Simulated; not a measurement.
## MgO$_{2}$: an elastic constant from a strain scan

Computed with DFT PBEsol, scalar-relativistic, plane waves, PAW. Settings: plane waves to 420 eV, k-mesh 12×12×12 (Γ-centred), Gaussian smearing 0.05 eV. No spin polarisation. Energies are free energies at this smearing, counted from the undisturbed cell; pressure is positive in compression.

The undisturbed cell (relaxed at this level; it needn't be the usual structure):

```xyz
3
Lattice="1.5838 0.9144 3.4574 -1.5838 0.9144 3.4574 0.0000 -1.8288 3.4574" Properties=species:S:1:pos:R:3 pbc="T T T"
Mg    0.0000    0.0000    0.0000
O     0.0000    0.0000    4.4511
O     0.0000    0.0000    5.9210
```

The cell is strained by ε times the Voigt pattern (0, 0, 0, 1, 0, 0) (xx, yy, zz, yz, xz, xy; engineering shear) with fractional coordinates fixed. The cell holds 3 atoms in V0 = 30.04 Å³. The stress column is τ = (1/V0) dE/dε, got from the stress tensor σ (compression positive) at each point as −det(1 + εP) σ : P(1 + εP)⁻¹, with P the pattern as a tensor.

```
      ε  ΔE (meV/atom)  τ (GPa)
-0.1000         23.598   -7.726
-0.0750         13.127   -5.688
-0.0500          5.780   -3.730
-0.0250          1.437   -1.839
 0.0000          0.000    0.000
 0.0250          1.418    1.802
 0.0500          5.624    3.582
 0.0750         12.613    5.356
 0.0875         17.142    6.244
 0.1000              ?        ?
```

Which combination of elastic constants does this scan measure, and how large is it?

For small ε, τ = τ0 + Kε with K = pᵀCp, which for this pattern is C44 in the Cartesian frame shown. The parabola through τ at ε = -0.0250, 0 and 0.0250 has slope K = 73 GPa at zero. The energies per cell, E = NΔE, of the same two points give K = 2[E(ε₊)/ε₊ − E(ε₋)/ε₋]/[(ε₊ − ε₋)V0] = 73 GPa, in agreement. These are clamped-ion values.

Predict the withheld row at ε = 0.1000 from the harmonic law, and compare.

ΔE = V0(τ0 ε + Kε²/2)/N = 22.757 meV/atom and τ = 7.28 GPa. The calculation gives 22.367 meV/atom and 7.13 GPa, a miss of 1.7 % of the harmonic energy, so the harmonic law still holds here.

Forces appear on the atoms along this scan, and letting them relax would lower the energy and soften the response.

Cost: 10 runs of about 1.1 core-minutes in all, on Intel Xeon Platinum 8488C (Sapphire Rapids) (shared hosts).